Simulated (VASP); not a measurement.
# RbCl (Pm-3m) in VASP: notebook

One crystal, RbCl, is run at these levels: PBE; tasks: single point, relaxation of cell and atoms.

Program: VASP 6.6.1. These are calculated values, not measurements. Logs are shortened: lines on timing, memory, paths and dates and some standing lists are left out, and cuts for length are marked.

## Step 1: The crystal as given

The structure is cubic, space group Pm-3m (No. 221). Conventional cell: a = 4.000 Å, b = 4.000 Å, c = 4.000 Å, α = 90.00°, β = 90.00°, γ = 90.00°. Around Rb (site symmetry m-3m) lie 8 Cl at 3.46 Å. Cl (site symmetry m-3m) is surrounded by 8 Rb at 3.46 Å.

Measurements of this composition are mostly on another form, of space group No. 225.

## Step 2: Single point, PBE

INCAR reads:

```
SYSTEM = RbCl
PREC = Accurate
ENCUT = 520
EDIFF = 1E-7
ISMEAR = 0
SIGMA = 0.02
LREAL = .False.
LASPH = .True.
NELM = 100
ALGO = Fast
ISIF = 2
LWAVE = .False.
LCHARG = .False.
GGA = PE
NBANDS = 15
```

KPOINTS reads:

```
regular mesh
0
Gamma
  6 6 6
  0 0 0
```

POSCAR reads:

```
RbCl
1.0
    4.0004255953      0.0000000000      0.0000000000
    0.0000000000      4.0004255953      0.0000000000
    0.0000000000      0.0000000000      4.0004255953
Rb Cl
1 1
Direct
    0.0000000000      0.0000000000      0.0000000000
    0.5000000000      0.5000000000      0.5000000000
```

Potentials or basis: VASP PAW PBE potentials, release 64 (Rb_sv, Cl).

The run is started by

```console
cat potpaw_PBE.64/Rb_sv/POTCAR potpaw_PBE.64/Cl/POTCAR > POTCAR
mpirun -np 1 vasp_std > vasp.out
```

OUTCAR:

```text
SYSTEM = RbCl
   PREC = Accurate
   ENCUT = 520
   EDIFF = 1E-7
   ISMEAR = 0
   LREAL = .False.
   LASPH = .True.
   NELM = 100
   ISIF = 2
   GGA = PE

 ion  position               nearest neighbor table
   1  0.000  0.000  0.000-   2 3.46   2 3.46   2 3.46   2 3.46   2 3.46   2 3.46   2 3.46   2 3.46

   2  0.500  0.500  0.500-   1 3.46   1 3.46   1 3.46   1 3.46   1 3.46   1 3.46   1 3.46   1 3.46

  LATTYP: Found a simple cubic cell.
 ALAT       =     4.0004255953

  Lattice vectors:

 A1 = (   4.0004255953,   0.0000000000,   0.0000000000)
 A2 = (   0.0000000000,   4.0004255953,   0.0000000000)
 A3 = (   0.0000000000,   0.0000000000,   4.0004255953)

Analysis of symmetry for initial positions (statically):
=====================================================================
 Subroutine PRICEL returns:
 Original cell was already a primitive cell.

 Routine SETGRP: Setting up the symmetry group for a
 simple cubic supercell.

 Subroutine GETGRP returns: Found 48 space group operations
 (whereof 48 operations were pure point group operations)
 out of a pool of 48 trial point group operations.

The static configuration has the point symmetry O_h .

Analysis of symmetry for dynamics (positions and initial velocities):
=====================================================================
 Subroutine PRICEL returns:
 Original cell was already a primitive cell.

 Routine SETGRP: Setting up the symmetry group for a
 simple cubic supercell.

 Subroutine GETGRP returns: Found 48 space group operations
 (whereof 48 operations were pure point group operations)
 out of a pool of 48 trial point group operations.

The dynamic configuration has the point symmetry O_h .

 Subroutine INISYM returns: Found 48 space group operations
 (whereof 48 operations are pure point group operations),
 and found     1 'primitive' translations

----------------------------------------------------------------------------------------

                                     Primitive cell

  volume of cell :      64.0204

  direct lattice vectors                    reciprocal lattice vectors
     4.000425595  0.000000000  0.000000000     0.249973403  0.000000000  0.000000000
     0.000000000  4.000425595  0.000000000     0.000000000  0.249973403  0.000000000
     0.000000000  0.000000000  4.000425595     0.000000000  0.000000000  0.249973403

  length of vectors
     4.000425595  4.000425595  4.000425595     0.249973403  0.249973403  0.249973403

  position of ions in fractional coordinates (direct lattice)
     0.000000000  0.000000000  0.000000000
     0.500000000  0.500000000  0.500000000

  ion indices of the primitive-cell ions
   primitive index   ion index
                 1           1
                 2           2

----------------------------------------------------------------------------------------

 KPOINTS: regular mesh

Automatic generation of k-mesh.
 Grid dimensions read from file:
 generate k-points for:    6    6    6

 Generating k-lattice:

  Cartesian coordinates                     Fractional coordinates (reciprocal lattice)
     0.041662234  0.000000000  0.000000000     0.166666667  0.000000000  0.000000000
     0.000000000  0.041662234  0.000000000     0.000000000  0.166666667  0.000000000
     0.000000000  0.000000000  0.041662234     0.000000000  0.000000000  0.166666667

  Length of vectors
     0.041662234  0.041662234  0.041662234

  Shift w.r.t. Gamma in fractional coordinates (k-lattice)
     0.000000000  0.000000000  0.000000000

 Subroutine IBZKPT returns following result:
 ===========================================

 Found     20 irreducible k-points:

 Following reciprocal coordinates:
            Coordinates               Weight
  0.000000  0.000000  0.000000      1.000000
  0.166667  0.000000  0.000000      6.000000
  0.333333  0.000000  0.000000      6.000000
  0.500000  0.000000  0.000000      3.000000
  0.166667  0.166667  0.000000     12.000000
  0.333333  0.166667  0.000000     24.000000
[... 12 lines left out ...]
  0.500000  0.500000  0.333333      6.000000
  0.500000  0.500000  0.500000      1.000000
   k-points           NKPTS =     20   k-points in BZ     NKDIM =     20   number of bands    NBANDS=     15
   number of dos      NEDOS =    301   number of ions     NIONS =      2
   total plane-waves  NPLWV =  27000
   dimension x,y,z NGX =    30 NGY =   30 NGZ =   30
   dimension x,y,z NGXF=    60 NGYF=   60 NGZF=   60
   ions per type =               1   1
   NGX,Y,Z   is equivalent  to a cutoff of  12.47, 12.47, 12.47 a.u.
   NGXF,Y,Z  is equivalent  to a cutoff of  24.93, 24.93, 24.93 a.u.
 SYSTEM =  RbCl
   PREC   = accura    normal or accurate (medium, high low for compatibility)
   ISTART =      0    job   : 0-new  1-cont  2-samecut
   ICHARG =      2    charge: 1-file 2-atom 10-const
   ISPIN  =      1    spin polarized calculation?
   LNONCOLLINEAR =      F non collinear calculations
   LSORBIT =      F    spin-orbit coupling
   LASPH  =      T    aspherical Exc in radial PAW
   ENCUT  =  520.0 eV  38.22 Ry    6.18 a.u.   7.44  7.44  7.44*2*pi/ulx,y,z
   NELM   =    100;   NELMIN=  2; NELMDL= -5     # of ELM steps
   EDIFF  = 0.1E-06   stopping-criterion for ELM
   LREAL  =      F    real-space projection
   EDIFFG = 0.1E-05   stopping-criterion for IOM
   NSW    =      0    number of steps for IOM
   IBRION =     -1    ionic relax: 0-MD 1-quasi-New 2-CG
   NFREE  =      0    steps in history (QN), initial steepest desc. (CG)
   ISIF   =      2    stress and relaxation
   ISYM   =      2    0-nonsym 1-usesym 2-fastsym
   POTIM  = 0.5000    time-step for ionic-motion
   TEBEG  =    0.0;   TEEND  =   0.0 temperature during run
   PSTRESS=    0.0 pullay stress
   NELECT =      16.0000    total number of electrons
   NUPDOWN=      -1.0000    fix difference up-down
   EMIN   =  10.00;   EMAX   =-10.00  energy-range for DOS
   EFERMI =   0.00;   METHOD = LEGACY
   ISMEAR =     0;   SIGMA  =   0.02  broadening in eV -4-tet -1-fermi 0-gaus
   EFERMI_NEDOS =   21; number of points for ismear=-14 and -15
   IALGO  =     68    algorithm
   IMIX   =      4    mixing-type and parameters
     AMIX     =   0.40;   BMIX     =  1.00
     AMIX_MAG =   1.60;   BMIX_MAG =  1.00
  volume/ion in A,a.u.               =      32.01       216.02
  Fermi-wavevector in a.u.,A,eV,Ry     =   1.031198  1.948681 14.468011  1.063369
  Thomas-Fermi vector in A             =   2.165334
   LORBIT       =      0    0 simple, 1 ext, 2 COOP (PROOUT), +10 PAW based schemes
   GGA     = PE    functional components
   LHFCALC =     F    Hartree Fock is set to
   AEXX    =    0.0000 exact exchange contribution
   IVDW    =     0    specifies the selected vdW correction
   LEPSILON=     F    determine dielectric tensor
   LRPA    =     F    only Hartree local field effects (RPA)
 non-spin polarized calculation
 RMM-DIIS sequential band-by-band and
 Gauss-broadening in eV      SIGMA  =   0.02
  energy-cutoff  :      520.00
  volume of cell :       64.02
 maximum number of plane-waves:      1750
 NGX is ok and might be reduce to    30
   NGX = 15   NGY = 15   NGZ = 15

 number of electron      15.9999998 magnetization

 Free energy of the ion-electron system (eV)
  ---------------------------------------------------
  ext. energy  EPLUGINS =         0.00000000
  ---------------------------------------------------
  free energy    TOTEN  =        -6.55329168 eV

  energy without entropy =       -6.55329168  energy(sigma->0) =       -6.55329168

 E-fermi :  -0.7784     XC(G=0):  -7.9456

 val. band max:       -0.9678914689   @ k =   0.5000   0.5000   0.0000
 cond. band min:       3.7899111052   @ k =   0.0000   0.0000   0.0000
 fundamental gap:      4.7578025741
 Fermi energy:        -0.7784374253

 k-point     1 :       0.0000    0.0000    0.0000
  band No.  band energies     occupation
      1     -25.6096      2.00000
      2     -13.2903      2.00000
      3      -9.5423      2.00000
      4      -9.5423      2.00000
      5      -9.5423      2.00000
      6      -1.0651      2.00000
      7      -1.0651      2.00000
      8      -1.0651      2.00000
      9       3.7899      0.00000
     10       5.3040      0.00000
     11       5.3040      0.00000
     12       9.8498      0.00000
     13       9.8498      0.00000
     14       9.8498      0.00000
     15      12.7619      0.00000

 k-point     2 :       0.1667    0.0000    0.0000
  band No.  band energies     occupation
      1     -25.6024      2.00000
      2     -13.2925      2.00000
      3      -9.5974      2.00000
      4      -9.5280      2.00000
      5      -9.5280      2.00000
      6      -1.4624      2.00000
      7      -1.0856      2.00000
      8      -1.0856      2.00000
      9       4.4073      0.00000
     10       5.5159      0.00000
     11       5.8523      0.00000
     12       9.6825      0.00000
     13       9.6825      0.00000
     14      10.0119      0.00000
     15      11.5220      0.00000

 k-point     3 :       0.3333    0.0000    0.0000
  band No.  band energies     occupation
      1     -25.5879      2.00000
      2     -13.2994      2.00000
      3      -9.6963      2.00000
      4      -9.4991      2.00000
      5      -9.4991      2.00000
      6      -2.1042      2.00000
      7      -1.1285      2.00000
      8      -1.1285      2.00000
      9       5.7566      0.00000
     10       6.0902      0.00000
     11       6.9315      0.00000
     12       9.5016      0.00000
     13       9.5016      0.00000
     14       9.7656      0.00000
     15      10.4143      0.00000
[... 271 lines left out ...]
 k-point    19 :       0.5000    0.5000    0.3333
  band No.  band energies     occupation
      1     -25.5351      2.00000
      2     -13.0447      2.00000
      3      -9.8514      2.00000
      4      -9.8514      2.00000
      5      -9.7338      2.00000
      6      -2.0010      2.00000
      7      -2.0010      2.00000
      8      -1.8389      2.00000
      9       7.3091      0.00000
     10       7.8461      0.00000
     11       8.0106      0.00000
     12       8.0106      0.00000
     13       9.3042      0.00000
     14       9.3042      0.00000
     15      12.1064      0.00000

 k-point    20 :       0.5000    0.5000    0.5000
  band No.  band energies     occupation
      1     -25.5287      2.00000
      2     -13.0193      2.00000
      3      -9.8255      2.00000
      4      -9.8255      2.00000
      5      -9.8255      2.00000
      6      -2.0792      2.00000
      7      -2.0792      2.00000
      8      -2.0792      2.00000
      9       8.5029      0.00000
     10       8.5029      0.00000
     11       8.5029      0.00000
     12       8.5371      0.00000
     13       8.5371      0.00000
     14       8.5371      0.00000
     15      12.1040      0.00000

------------------------ aborting loop because EDIFF is reached ----------------------------------------

  FORCE on cell =-STRESS in cart. coord.  units (eV):
  Direction    XX          YY          ZZ          XY          YZ          ZX
  --------------------------------------------------------------------------------------
  -------------------------------------------------------------------------------------
  Total        0.0097400      0.0097400      0.0097400      0.0000000      0.0000000      0.0000000
  in kB        0.2437536      0.2437536      0.2437536      0.0000000      0.0000000      0.0000000
  external PRESSURE =       0.2437536 kB  Pullay stress =       0.0000000 kB

 VOLUME and BASIS-vectors are now :
 -----------------------------------------------------------------------------
  energy-cutoff  :      520.00
  volume of cell :       64.02
      direct lattice vectors                 reciprocal lattice vectors
     4.000425595  0.000000000  0.000000000     0.249973403  0.000000000  0.000000000
     0.000000000  4.000425595  0.000000000     0.000000000  0.249973403  0.000000000
     0.000000000  0.000000000  4.000425595     0.000000000  0.000000000  0.249973403

 POSITION                                       TOTAL-FORCE (eV/Angst)
 -----------------------------------------------------------------------------------
      0.00000      0.00000      0.00000         0.000000      0.000000      0.000000
      2.00021      2.00021      2.00021         0.000000      0.000000      0.000000
 -----------------------------------------------------------------------------------
    total drift:                                0.000000      0.000000     -0.000000

  FREE ENERGIE OF THE ION-ELECTRON SYSTEM (eV)
  ---------------------------------------------------
  free  energy   TOTEN  =        -6.5532916754 eV

  energy  without entropy=       -6.5532916754  energy(sigma->0) =       -6.55329168
```

Run time: 18 s. Hardware: 1 thread of Intel Xeon Platinum 8488C (Sapphire Rapids), shared host; peak memory 0.16 GiB.

Results:

```
Free energy            : -6.5533 eV
Pressure               : 0.0 GPa
Band gap on the k mesh : 4.76 eV, indirect (least direct gap 4.85 eV)
```

## Step 3: Relaxation of cell and atoms, PBE

This run uses another cell than the first one, of 26.16 Å³/atom, 0.817 times its volume.

INCAR reads:

```
SYSTEM = RbCl
  PREC = Accurate
  ENCUT = 600
  EDIFF = 1E-6
  ISMEAR = 0
  SIGMA = 0.02
  LREAL = .False.
  LASPH = .True.
  NELM = 100
  ALGO = Normal
  ISIF = 3
  LWAVE = .False.
  LCHARG = .False.
  GGA = PE
  IBRION = 2
  NSW = 100
  EDIFFG = -0.005
```

KPOINTS is that of step 2.

POSCAR reads:

```
RbCl
1.0
    3.7400000000      0.0000000000      0.0000000000
    0.0000000000      3.7400000000      0.0000000000
    0.0000000000      0.0000000000      3.7400000000
Rb Cl
1 1
Direct
    0.0000000000      0.0000000000      0.0000000000
    0.5000000000      0.5000000000      0.5000000000
```

Potentials or basis: VASP PAW PBE potentials, release 64 (Rb_sv, Cl).

The run is started by

```console
cat potpaw_PBE.64/Rb_sv/POTCAR potpaw_PBE.64/Cl/POTCAR > POTCAR
mpirun -np 1 vasp_std > vasp.out
```

OUTCAR:

```text
SYSTEM = RbCl
   PREC = Accurate
   ENCUT = 600
   EDIFF = 1E-6
   ISMEAR = 0
   LREAL = .False.
   LASPH = .True.
   NELM = 100
   ISIF = 3
   GGA = PE
   IBRION = 2
   NSW = 100
   EDIFFG = -0.005

 ion  position               nearest neighbor table
   1  0.000  0.000  0.000-   2 3.24   2 3.24   2 3.24   2 3.24   2 3.24   2 3.24   2 3.24   2 3.24

   2  0.500  0.500  0.500-   1 3.24   1 3.24   1 3.24   1 3.24   1 3.24   1 3.24   1 3.24   1 3.24

  LATTYP: Found a simple cubic cell.
 ALAT       =     3.7400000000

  Lattice vectors:

 A1 = (   3.7400000000,   0.0000000000,   0.0000000000)
 A2 = (   0.0000000000,   3.7400000000,   0.0000000000)
 A3 = (   0.0000000000,   0.0000000000,   3.7400000000)

Analysis of symmetry for initial positions (statically):
=====================================================================
 Subroutine PRICEL returns:
[... 187 lines left out ...]
      8       0.0027      2.00000
      9       5.8189      0.00000
     10       6.1421      0.00000
     11       6.1421      0.00000
     12      11.5535      0.00000
[... 426 lines left out ...]
--------------------------------------- Ionic step        5  -------------------------------------------

 number of electron      15.9999998 magnetization

 Free energy of the ion-electron system (eV)
  ---------------------------------------------------
  ext. energy  EPLUGINS =         0.00000000
  ---------------------------------------------------
  free energy    TOTEN  =        -6.55227020 eV

  energy without entropy =       -6.55227020  energy(sigma->0) =       -6.55227020

 E-fermi :  -0.8261     XC(G=0):  -7.9459

 val. band max:       -0.9675584175   @ k =   0.5000   0.5000   0.0000
 cond. band min:       3.7903720941   @ k =   0.0000   0.0000   0.0000
 fundamental gap:      4.7579305116
 Fermi energy:        -0.8260517328

 k-point     1 :       0.0000    0.0000    0.0000
  band No.  band energies     occupation
      1     -25.6093      2.00000
      2     -13.2899      2.00000
      3      -9.5419      2.00000
      4      -9.5419      2.00000
      5      -9.5419      2.00000
      6      -1.0647      2.00000
      7      -1.0647      2.00000
      8      -1.0647      2.00000
      9       3.7904      0.00000
     10       5.3042      0.00000
     11       5.3042      0.00000
     12       9.8502      0.00000
[... 312 lines left out ...]
  FREE ENERGIE OF THE ION-ELECTRON SYSTEM (eV)
  ---------------------------------------------------
  free  energy   TOTEN  =        -6.5522702012 eV

  energy  without entropy=       -6.5522702012  energy(sigma->0) =       -6.55227020

 reached required accuracy - stopping structural energy minimisation
```

OSZICAR:

```text
N       E                     dE             d eps       ncg     rms          rms(c)
DAV:   1     0.956342541347E+02    0.95634E+02   -0.82643E+03   480   0.136E+03
DAV:   2    -0.169607948691E+01   -0.97330E+02   -0.90159E+02   692   0.219E+02
DAV:   3    -0.660992984015E+01   -0.49139E+01   -0.48954E+01   616   0.527E+01
[... 44 lines left out ...]
DAV:   3    -0.655225336915E+01    0.91276E-03   -0.26367E-03   628   0.338E-01    0.720E-02
DAV:   4    -0.655225488739E+01   -0.15182E-05   -0.23218E-04   732   0.884E-02    0.249E-02
DAV:   5    -0.655226430792E+01   -0.94205E-05   -0.12110E-05   740   0.252E-02    0.141E-02
DAV:   6    -0.655227004081E+01   -0.57329E-05   -0.26329E-06   576   0.162E-02    0.381E-03
DAV:   7    -0.655227020118E+01   -0.16037E-06   -0.17085E-07   260   0.343E-03
   5 F= -.65522702E+01 E0= -.65522702E+01  d E =-.169541E+00
```

CONTCAR:

```text
RbCl
   1.00000000000000
     4.0003536089079930    0.0000000000000000   -0.0000000000000000
    -0.0000000000000000    4.0003536089079930    0.0000000000000000
     0.0000000000000000   -0.0000000000000000    4.0003536089079930
  Rb              Cl
     1     1
Direct
     0.0000000000000000    0.0000000000000000    0.0000000000000000
     0.5000000000000000    0.5000000000000000    0.5000000000000000

  0.00000000E+00  0.00000000E+00  0.00000000E+00
  0.00000000E+00  0.00000000E+00  0.00000000E+00
```

Run time: 36 s. Hardware: 1 thread of Intel Xeon Platinum 8488C (Sapphire Rapids), shared host; peak memory 0.17 GiB.

Results:

```
Free energy                            : -6.5523 eV
Relaxed volume                         : 32.01 Å³/atom
Relaxed cell                           : a = 4.000 Å, b = 4.000 Å, c = 4.000 Å, α = 90.00°, β = 90.00°, γ = 90.00°
Space group after relaxing (to 0.05 Å) : Pm-3m (No. 221)
Energy gained by relaxing              : 84.8 meV/atom
Ionic steps                            : 5
Pressure after relaxing                : 0.0 GPa
Band gap on the k mesh                 : 4.76 eV, indirect (least direct gap 4.86 eV)
```

Step by step:
```
step  energy change (eV)  largest force (eV/Å)  pressure (GPa)  volume (Å³)
   1              0.0000                0.0000            5.62        52.31
   2             -0.1500                0.0000            1.48        59.57
   3             -0.1609                0.0000           -0.77        67.54
   4             -0.1694                0.0000           -0.12        64.50
   5             -0.1695                0.0000            0.02        64.02
```

Final structure:
```xyz
2
Lattice="4.0004 0.0000 0.0000 0.0000 4.0004 0.0000 0.0000 0.0000 4.0004" Properties=species:S:1:pos:R:3 pbc="T T T"
Rb    0.0000    0.0000    0.0000
Cl    2.0002    2.0002    2.0002
```

Caveat: the volume moved by over 15 % at a fixed basis, so the end points are rough; the volume moved by +22 % from the deposited cell, more than functionals usually miss. Zero-point motion and thermal expansion aren't in these numbers.
